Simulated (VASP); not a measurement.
The system is Mo2C.

```xyz
12
Lattice="4.7350 0.0000 0.0000 0.0000 6.0250 0.0000 0.0000 0.0000 5.2100" Properties=species:S:1:pos:R:3 pbc="T T T"
Mo    1.1601    0.7531    0.4324
Mo    1.2074    2.2594    3.0374
Mo    3.5276    2.2594    4.7776
Mo    3.5749    0.7531    2.1726
Mo    3.5749    5.2719    4.7776
Mo    3.5276    3.7656    2.1726
Mo    1.2074    3.7656    0.4324
Mo    1.1601    5.2719    3.0374
C     0.0000    2.2594    1.3025
C     2.3675    0.7531    3.9075
C     0.0000    3.7656    3.9075
C     2.3675    5.2719    1.3025
```

* Program: VASP 6.6.1
* Task: relaxation of cell and atoms
* Functional: PBE
* Potentials or basis: VASP PAW PBE potentials, release 64 (Mo_sv, C)
* Cutoff: 520 eV
* k mesh: 6 × 5 × 5
* Occupations: gaussian, width 0.1 eV
* Spin: no spin polarisation

At the start: pressure 3.5 GPa; volume 12.39 Å³/atom.

Q: How do energy, volume and symmetry change on relaxing?

A: Over 12 steps the energy falls by 6.1 meV/atom and the volume is 12.53 Å³/atom (+1.1 %); space group Pbcn (No. 60, to 0.05 Å).

The path:
```csv
step,energy change (eV),largest force (eV/Å),pressure (GPa),volume (Å³)
1,0.0000,0.5321,3.50,148.63
2,0.0446,0.2968,-7.41,154.53
3,-0.0591,0.2038,-1.45,151.10
4,-0.0611,0.2183,1.54,149.72
5,-0.0687,0.1002,0.11,150.36
6,-0.0716,0.0578,0.06,150.37
7,-0.0729,0.0232,0.02,150.38
8,-0.0733,0.0148,-0.08,150.42
9,-0.0733,0.0139,-0.10,150.42
10,-0.0734,0.0101,0.19,150.26
11,-0.0734,0.0113,0.09,150.32
12,-0.0734,0.0036,0.03,150.34
```

Final structure:
```
Mo C
1.0
     4.74923    0.00000    0.00000
     0.00000    6.05763    0.00000
     0.00000    0.00000    5.22571
Mo C
8 4
Direct
  0.24584 0.12216 0.07985
  0.25416 0.37784 0.57985
  0.74584 0.37784 0.92015
  0.75416 0.12216 0.42015
  0.75416 0.87784 0.92015
  0.74584 0.62216 0.42015
  0.25416 0.62216 0.07985
  0.24584 0.87784 0.57985
  0.00000 0.37702 0.25000
  0.50000 0.12298 0.75000
  0.00000 0.62298 0.75000
  0.50000 0.87702 0.25000
```

Run time: the PBE cell relaxation behind this (12 atoms in its input) needed 13 min of wall time on 4 MPI ranks of Intel Xeon Platinum 8488C (Sapphire Rapids). The command was `mpirun -np 4 vasp_std > vasp.out`. The host was shared with other jobs, which can slow a run.
